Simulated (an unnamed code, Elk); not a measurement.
# Code against code: MgPd (Pm-3m)

```
CELL_PARAMETERS angstrom
3.16000 0.00000 0.00000
0.00000 3.16000 0.00000
0.00000 0.00000 3.16000
ATOMIC_POSITIONS crystal
Mg 0.00000 0.00000 0.00000
Pd 0.50000 0.50000 0.50000
```

Cell and positions are as listed in the database, not relaxed. Both programs use LDA, scalar-relativistic bands, a 8×8×8 mesh for the density and a 16×16×16 mesh for the levels. Elk 11.2.3 with local patches: APW+lo, RKmax 7.5, extra and conduction local orbitals on the fine mesh. The unnamed code: LAPW with a basis error target of 1 meV/atom.

(1) How do the interband spectra along x compare, as means of ε₂ over windows of 3 eV (independent particles; Gaussian lines of σ = 0.15 eV in the unnamed code, Lorentzian lines of half width 0.14 eV in Elk)?

Answers

(1) 

| window (eV) | Elk | unnamed code | unnamed code/Elk |
| --- | --- | --- | --- |
| 3 to 6 | 4.82 | 4.87 | 1.01 |
| 6 to 9 | 2.47 | 2.41 | 0.97 |
| 9 to 12 | 2.71 | 2.77 | 1.02 |
| 12 to 15 | 1.50 | 1.49 | 0.99 |
| 15 to 18 | 1.05 | 1.05 | 1.00 |
| 18 to 21 | 0.85 | 0.86 | 1.00 |
| 21 to 24 | 0.66 | 0.66 | 1.00 |

Lorentzian tails move some weight between windows, most of all next to a gap or a strong peak.

Keep in mind: these sums move with the mesh, by several per cent and more for small sheets; Fermi surface not resolved by the mesh.

Wall time of the runs with 2 atoms in the input: LDA band structure in the unnamed code, 70 s on one thread of Arm Neoverse V1. The hosts were shared with other jobs. The unnamed code was a development build.
